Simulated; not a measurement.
Free-standing chains of the atoms of SiGe, named by their start (strip: triangular double chain, ladder: square double chain); atoms and period are relaxed, and energies count from relaxed bulk SiGe (F-43m, 21.93 Å³/atom, gap on the mesh 0.64 eV).

Theory: DFT PBE, scalar-relativistic, plane waves, PAW.

Cutoff 420 eV, Gaussian smearing of 0.05 eV, energies at zero smearing, symmetry of each start kept, collinear spin where a moment is listed.

```tsv
start	atoms	k mesh	excess energy (eV per host atom)	period (Å)	gap on the mesh (eV)	highest filled level or Fermi level under vacuum (eV)	size of the moment (μB per cell)
linear chain	2	1×1×15	1.756	4.566	0	5.15	0.00
dimerised chain	2	1×1×15	1.756	4.568	0	5.14	0.11
zigzag chain	2	1×1×16	1.341	3.895	0.33	-	0.00
ladder chain	4	1×1×15	1.082	4.819	0	-	0.00
strip chain	2	1×1×28	1.083	2.602	0	-	0.00
```

Each run keeps its start's symmetry and one magnetic start, so lower states can exist. Rows stand on unlike meshes and boxes, so starts that end alike can differ by a few hundredths of an eV per atom.

Cost: 5 runs of about 12 core-minutes in all, on Arm Neoverse V1 (shared hosts).